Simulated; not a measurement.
# Calculated ¹¹⁹Sn Mössbauer parameters for K₂SnH₆O₆

Cell: a Materials Project structure (computed, not necessarily an observed phase).

```cif
data_K2SnH6O6
_symmetry_space_group_name_H-M 'R-3:H'
_symmetry_Int_Tables_number 148
_cell_length_a 6.6802
_cell_length_b 6.6802
_cell_length_c 12.6936
_cell_angle_alpha 90.000
_cell_angle_beta 90.000
_cell_angle_gamma 120.000
loop_
_atom_site_label
_atom_site_type_symbol
_atom_site_symmetry_multiplicity
_atom_site_Wyckoff_symbol
_atom_site_fract_x
_atom_site_fract_y
_atom_site_fract_z
K K 6 c 0.0000 0.0000 0.2908
Sn Sn 3 a 0.0000 0.0000 0.0000
H H 18 f 0.3399 0.2295 0.4710
O O 18 f 0.3743 0.1278 0.4272
```

One atom of each set is listed; the run and its k-mesh use a cell of 15 atoms with edges of 5.73, 5.73, 5.73 Å.

Level of theory: DFT, PBE, plane waves and PAW, scalar-relativistic, 420 eV cutoff, Γ-centred 4×4×4 k-points, Fermi–Dirac smearing 0.02 eV.

Isomer shifts (against SnO₂) follow from the electron density at the nucleus, δ = α(ρ − ρ₀), with α = 0.099 mm s⁻¹ a₀³ and ρ₀ = 183191.44 a₀⁻³ from a line fitted to 8 measured compounds at this level of theory (rms miss 0.12 mm/s). ΔE_Q = ½eQV_zz(1 + η²/3)^½ with Q = -0.132 b for the 23.9 keV state.

Problem. Where do the absorption lines lie?

Solution. Sn (1 atom a cell): δ = 0.13, |ΔE_Q| = 0.20 mm/s, a doublet too narrow to resolve, seen as one line at 0.13 mm/s.

Without spin–orbit coupling (the program notes it for Sn) the gradients can shift by some per cent, and by up to a factor of two, as the program warns.

The run behind this (15 atoms in its input) took 8.1 s of wall time on one thread of Intel Xeon Platinum 8488C (Sapphire Rapids). The command was `dft run input.yaml --threads 1 --pin off --max-ram 2560MiB --backend cpu --events-out ev --progress --plain --runs-dir out`. The host was shared, and the program was a development build.
